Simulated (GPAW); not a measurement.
The system is Sn.

```
Sn
1.0
    -1.72654    1.77555    2.33834
     1.72654   -1.77555    2.33834
     1.72654    1.77555   -2.33834
Sn
1
Cartesian
  0.0000 0.0000 0.0000
```

This isn't the form of Sn at room conditions, which is tetragonal (white tin).

- Program: GPAW 26.7.0
- Task: relaxation of cell and atoms
- Functional: PBEsol
- Dispersion: D3(BJ)
- Potentials or basis: PAW data sets generated in the run's folder for this functional
- Cutoff: 600 eV
- Basis: pw
- k mesh: 8 × 8 × 8
- Occupations: fermi-dirac, width 0.05 eV
- Spin: no spin polarisation

At the start: pressure -6.1 GPa; volume 28.67 Å³/atom.

Q: How do energy, volume and symmetry change on relaxing?

A: Over 15 steps the energy falls by 94.0 meV/atom and the volume is 24.97 Å³/atom (-12.9 %); space group Immm (No. 71, to 0.05 Å).

Step by step:
```
step  energy change (eV)  largest force (eV/Å)  pressure (GPa)  volume (Å³)
   1              0.0000                0.0000           -6.08        28.67
   2             -0.0431                0.0000           -4.34        27.37
   3             -0.0763                0.0000            1.16        24.73
   4             -0.0787                0.0000            0.00        25.15
   5             -0.0805                0.0000           -0.28        25.23
   6             -0.0827                0.0000           -0.31        25.21
   7             -0.0833                0.0000           -0.14        25.14
   8             -0.0838                0.0000            0.09        25.06
   9             -0.0867                0.0000            0.95        24.76
  10              0.1082                0.0000           16.96        21.18
  11             -0.0919                0.0000           -0.89        25.37
  12             -0.0938                0.0000           -0.14        25.03
  13             -0.0916                0.0000            0.55        24.74
  14             -0.0940                0.0000           -0.07        24.99
  15             -0.0940                0.0000           -0.02        24.97
```

Final structure:
```cif
data_structure
_symmetry_space_group_name_H-M 'P 1'
_symmetry_Int_Tables_number 1
_cell_length_a 3.2137
_cell_length_b 3.2137
_cell_length_c 3.2137
_cell_angle_alpha 114.131
_cell_angle_beta 115.382
_cell_angle_gamma 99.353
_cell_volume 24.97
loop_
_atom_site_label
_atom_site_type_symbol
_atom_site_fract_x
_atom_site_fract_y
_atom_site_fract_z
_atom_site_occupancy
Sn1 Sn 0.00000 0.00000 0.00000 1
```

Caveat: the real-space grid changes only in steps as the cell moves; pairwise dispersion overbinds metals, which lowers pressure and volume.

The PBEsol+D3(BJ) cell relaxation behind this took 3 min on one thread of Arm Neoverse V2. The host was shared, so the time is rough.
